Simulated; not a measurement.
## Varying the input for ZrCu

The reference input for the program (plane-wave DFT with PAW):

```yaml
crystal:
  lattice:
    - [3.25266425, 0.0, 0.0]
    - [0.0, 3.25266425, 0.0]
    - [0.0, 0.0, 3.25266425]
  atoms:
    - { symbol: Zr, position: [0.5, 0.5, 0.5] }
    - { symbol: Cu, position: [0.0, 0.0, 0.0] }
basis:
  ecutwfc: 420
kpoints:
  mp_grid: { grid: [8, 8, 8] }
hamiltonian:
  xc: pbe
scf:
  occupations: { method: gaussian, width: 0.1 }
output:
  forces: true
  stress: true
  eigenvalues: true
```

Command:

```bash
dft run input.yaml --threads 1 --pin off --max-ram 1331MiB --backend cpu --events-out ev --progress --plain --runs-dir out
```

The run converges in 6 SCF iterations on 35 irreducible k-points: pressure 2.10 GPa, no gap.

These settings were drawn at random to show what each does; none of the numbers is a converged property of the crystal. Each trial's input is given as a difference from the reference's; energies are extrapolated to zero smearing where there is one, and pressure is positive in compression.

Trial 1:

```diff
 kpoints:
-  mp_grid: { grid: [8, 8, 8] }
+  mp_grid: { kspacing: 0.76 }
```

The run converges in 6 SCF iterations on 4 irreducible k-points: energy 107 meV per atom below the reference, pressure -0.47 GPa, no gap.

Trial 2:

```diff
 basis:
+  ecutrho_ratio: 2
+  precision: f64
 scf:
+  lower_state_search: "on"
+  max_iter: 85
```

The program refuses the input:

```text
Error: YAML parse error: error: line 19 column 3: unknown variant `on`, expected one of off, light, standard, full
```

Next try, with these keys changed back:

```diff
 scf:
-  lower_state_search: "on"
```

The run converges in 6 SCF iterations on 35 irreducible k-points: energy 6.72 meV per atom below the reference, pressure 2.51 GPa, no gap. It warns that the density cutoff lies under the recommended one.

Trial 3:

```diff
-basis:
-  ecutwfc: 420
+basis: {}
 scf:
-  occupations: { method: gaussian, width: 0.1 }
+  occupations: { method: fermi_dirac, width: "3000 K" }
```

The run converges in 6 SCF iterations on 35 irreducible k-points: energy 19.1 meV per atom below the reference (the smearing is far too wide for the extrapolation to zero width), pressure 2.96 GPa, no gap.

Trial 4:

```diff
 crystal:
   lattice:
-    - [3.25266425, 0.0, 0.0]
-    - [0.0, 3.25266425, 0.0]
-    - [0.0, 0.0, 3.25266425]
+    - [3.0967739256, 0.0, 0.0]
+    - [0.0, 3.0967739256, 0.0]
+    - [0.0, 0.0, 3.0967739256]
 scf:
+  max_iter: 1
```

The run stops unconverged after 1 SCF iterations:

```text
Error: did not converge after 1 iterations: dr2 = 5.24e-3 (threshold 1.00e-7), under the density mixer `msr1`, which `scf.mixing.algorithm: auto` chose by the deck's other keys (type `scf.mixing.algorithm: msr1` to keep it); raise `scf.max_iter`, which need not help a stalled SCF …
```

Next try, with these keys changed back:

```diff
 scf:
-  max_iter: 1
+  max_iter: 56
```

The run converges in 6 SCF iterations on 35 irreducible k-points: energy 193 meV per atom above the reference, pressure 27.27 GPa, no gap.

Trial 5:

```diff
 crystal:
   atoms:
-    - { symbol: Zr, position: [0.5, 0.5, 0.5] }
-    - { symbol: Cu, position: [0.0, 0.0, 0.0] }
+    - { symbol: Zr, position: [0.5, 0.5, 0.5], spin: 0.5 }
+    - { symbol: Cu, position: [0.0, 0.0, 0.0], spin: 0.5 }
 basis:
-  ecutwfc: 420
+  ecutwfc: 500
 kpoints:
-  mp_grid: { grid: [8, 8, 8] }
+  mp_grid: { grid: [2, 2, 2] }
 hamiltonian:
-  xc: pbe
+  xc: r2scan
 scf:
+  lower_state_search: "off"
 output:
+  populations: true
+magnetization:
+  spin_polarized: true
+accuracy: high
```

The run converges in 21 SCF iterations on 4 irreducible k-points: pressure -3.04 GPa, no gap, cell moment 0.50 μB. It warns that the state wasn't tested for a lower one.

Trial 6:

```diff
 kpoints:
-  mp_grid: { grid: [8, 8, 8] }
+  mp_grid: { grid: [9, 3, 3], shift: [0, 0, 0.5] }
```

The run converges in 6 SCF iterations on 20 irreducible k-points: energy 8.84 meV per atom above the reference, pressure 2.30 GPa, no gap. It warns that the mesh lowers the symmetry.

Trial 7:

```diff
 basis:
-  ecutwfc: 420
+  ecutwfc: 290
 kpoints:
+  band_path: { path: [[0, 0, 0], [0.5, 0, 0], [0.5, 0.5, 0.5]], npoints: 4 }
 hamiltonian:
-  xc: pbe
+  xc: pw92
 scf:
-  occupations: { method: gaussian, width: 0.1 }
+  occupations: { method: fermi_dirac, width: "600 K" }
+  n_extra_bands: 5
```

The run converges in 6 SCF iterations on 35 irreducible k-points: pressure -7.25 GPa, no gap. It warns that the cutoff lies under the recommended one, 420 eV for these potentials.

Trial 8:

```diff
 kpoints:
-  mp_grid: { grid: [8, 8, 8] }
+  mp_grid: { grid: [6, 6, 6] }
 scf:
-  occupations: { method: gaussian, width: 0.1 }
+  occupations: { method: methfessel_paxton, width: 0.058 }
```

The run converges in 5 SCF iterations on 20 irreducible k-points: energy 1.91 meV per atom below the reference, pressure 1.99 GPa, no gap.

Run times: 10 of the runs behind this (inputs of 2 atoms; 1 unconverged or failed) lasted 1.4 to 10 s of wall time each (median 2.9 s), on one thread (processor not recorded). Of these: PBE single point (7 runs), 1.4 to 3.9 s each; r2SCAN single point, 10 s. The times give a sense of scale, and aren't a controlled comparison. The program was a development build.
